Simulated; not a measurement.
The geometry is COD entry 1524981, unchecked; take it as a test cell. The listed cell was then made from it by scaling, straining or moving an atom.

An input for Zr2Cu: DFT, LDA, all-electron LAPW, scalar-relativistic.

Command: `dft run input.yaml --threads 1 --pin off --max-ram 4096MiB --backend cpu --events-out ev --progress --plain --runs-dir out` The run took 3.3 min on 1 thread of Arm Neoverse V1, with other jobs on the host, peak memory 1.2 GiB.

```yaml
crystal:
  lattice:
    - [-1.5773295522, 1.5773295522, 5.4774536855]
    - [1.5773295522, -1.5773295522, 5.4774536855]
    - [1.5773295522, 1.5773295522, -5.4774536855]
  atoms:
    - { symbol: Zr, position: [0.34, 0.34, 0.0] }
    - { symbol: Zr, position: [0.66, 0.66, 0.0] }
    - { symbol: Cu, position: [0.0, 0.0, 0.0] }
kpoints:
  mp_grid: { grid: [14, 14, 14] }
  band_path:
    path:
      - [0.0, 0.0, 0.0]
      - [0.0, 0.0, 0.5]
      - [0.25, 0.25, 0.25]
      - [0.0, 0.5, 0.0]
      - [0.0, 0.0, 0.0]
      - [0.5, 0.5, -0.5]
      - [0.2707313441, 0.7292686559, -0.2707313441]
      - [-0.2707313441, 0.2707313441, 0.2707313441]
      - [0.0, 0.0, 0.0]
    npoints: 5
scf:
  occupations: { method: fermi_dirac, width: 0.05 }
hamiltonian:
  xc: lda
  pseudopotentials: { kind: all_electron, lapw: { basis_error: 0.001 } }
output:
  forces: true
  stress: true
  eigenvalues: true
```

Set-up and iterations as logged by the program (the results part is left out, to be predicted):

```
LAPW: plane waves up to 7.636 Å⁻¹, error target 1.0e-3 eV per atom; small_component_spin mean_spin; Cu in spheres of 1.441 Å, 19 of its electrons in bands, Dirac shells []; Zr in spheres of 1.396 Å, 28 of its electrons in bands, Dirac shells []
Engine: dft
Pseudopotentials: kind: all_electron
Pseudopotential: Zr, LAPW, valence charge 28, Koelling and Harmon's equation, gaussian nucleus
Pseudopotential: Cu, LAPW, valence charge 19, Koelling and Harmon's equation, gaussian nucleus
Functional definition: SPW92
  exchange = slater_x
  correlation = pw_c
Crystal: 3 atoms, lattice volume = 54.511 Å³
Basis set: ecut = 222.12882195482297 eV, 393 PW (Γ), FFT grids on a1+a3, a2+a3, a3, exchange–correlation at level 2
Bands: 45, of which v1, the nominal top of the filled ones, is band 38 counted from 1 (37 counted from 0)
Symmetry: 16 space group operations
Space group: I4/mmm (ITA 139), of the structure as read, at distance tolerance 3.8e-5 Å
k-points: 244 of 2744
Non-local potential: Zr, projectors of the file, none
Non-local potential: Cu, projectors of the file, none
Initial density: superposition of atomic densities (chi_scale 0.1, normalization cell, long waves kept (reshape's long-wave potential 0.02 eV rms))
Initial wavefunctions: plane waves of lowest kinetic energy (no species holds an atomic orbital)
Functional: x = slater, c = lda
iter 1 solved again at ethr=4.76e-2 eV; its pass at ethr=1.00e-1 eV (dr2=3.57e1 eV) is discarded
SCF iter   1: F=—  HF=-240612.189139 eV  |F-HF|=—  |Δ(HF+E_count)|=         —  Δρ=1.28e-1  dr2=3.57e1  ethr=4.76e-2  ⟨swp⟩=2.0  Hψ=65154  notcnv=0
SCF iter   2: F=—  HF=-240669.363012 eV  |F-HF|=—  |Δ(HF+E_count)|=    5.72e1  Δρ=1.07e-1  dr2=1.99e1  ethr=4.76e-2  ⟨swp⟩=2.2  Hψ=31015  notcnv=0
SCF iter   3: F=—  HF=-240624.590433 eV  |F-HF|=—  |Δ(HF+E_count)|=    4.48e1  Δρ=6.35e-2  dr2=5.46e0  ethr=2.65e-2  ⟨swp⟩=2.0  Hψ=30744  notcnv=0
SCF iter   4: F=—  HF=-240607.642853 eV  |F-HF|=—  |Δ(HF+E_count)|=    1.69e1  Δρ=1.83e-2  dr2=8.37e-1  ethr=7.28e-3  ⟨swp⟩=3.0  Hψ=32060  notcnv=0
SCF iter   5: F=—  HF=-240607.471944 eV  |F-HF|=—  |Δ(HF+E_count)|=         —  Δρ=1.88e-2  dr2=3.61e-1  ethr=1.12e-3  ⟨swp⟩=2.5  Hψ=35029  notcnv=0
the basis was enlarged: its passes take 355.6 KiB over the memory plan, 1 of 1 planned eigensolver slots
SCF iter   6: F=—  HF=-240607.105458 eV  |F-HF|=—  |Δ(HF+E_count)|=   3.66e-1  Δρ=1.06e-2  dr2=1.16e-1  ethr=4.81e-4  ⟨swp⟩=2.0  Hψ=33892  notcnv=0
iter 7 solved again at ethr=7.85e-6 eV; its pass at ethr=1.55e-4 eV (dr2=5.89e-3 eV) is discarded
SCF iter   7: F=—  HF=-240606.990721 eV  |F-HF|=—  |Δ(HF+E_count)|=   1.15e-1  Δρ=1.86e-3  dr2=5.88e-3  ethr=7.85e-6  ⟨swp⟩=2.0  Hψ=57284  notcnv=0
SCF iter   8: F=—  HF=-240606.989584 eV  |F-HF|=—  |Δ(HF+E_count)|=   1.14e-3  Δρ=7.77e-4  dr2=6.44e-4  ethr=7.84e-6  ⟨swp⟩=2.0  Hψ=33238  notcnv=0
SCF iter   9: F=—  HF=-240606.990483 eV  |F-HF|=—  |Δ(HF+E_count)|=   8.99e-4  Δρ=9.84e-4  dr2=1.39e-3  ethr=8.59e-7  ⟨swp⟩=2.0  Hψ=33248  notcnv=0  recentre
SCF iter  10: F=—  HF=-240606.989930 eV  |F-HF|=—  |Δ(HF+E_count)|=   5.53e-4  Δρ=6.78e-4  dr2=7.13e-4  ethr=8.59e-7  ⟨swp⟩=2.0  Hψ=33238  notcnv=0
SCF iter  11: F=—  HF=-240606.989371 eV  |F-HF|=—  |Δ(HF+E_count)|=   5.60e-4  Δρ=2.08e-4  dr2=7.73e-5  ethr=8.59e-7  ⟨swp⟩=2.0  Hψ=32763  notcnv=0
SCF iter  12: F=—  HF=-240606.989315 eV  |F-HF|=—  |Δ(HF+E_count)|=   5.61e-5  Δρ=3.10e-5  dr2=1.82e-6  ethr=1.03e-7  ⟨swp⟩=2.0  Hψ=33238  notcnv=0
SCF iter  13: F=—  HF=-240606.989314 eV  |F-HF|=—  |Δ(HF+E_count)|=   2.55e-7  Δρ=1.46e-5  dr2=4.71e-7  ethr=2.43e-9  ⟨swp⟩=2.0  Hψ=33240  notcnv=0
SCF iter  14: F=-240606.989314 eV  HF=-240606.989314 eV  |F-HF|=5.88e-9  |Δ(HF+E_count)|=   1.74e-7  Δρ=2.36e-6  dr2=7.15e-9  ethr=6.27e-10  ⟨swp⟩=2.0  Hψ=33239  notcnv=0
```

Spin polarisation is left out, and whether a magnetic state lies lower isn't shown here.

Task: What pressure will this run report?

Result: 0.95 GPa (positive in compression).

Task: How large will the largest force be?

Result: 1.274 eV/Å.

Task: Is there a band gap?

Result: none: with an odd electron count and no spin polarisation the bands can't all be full, a metal in this set-up (in compounds, spin order or a distortion in a larger cell can open a gap).
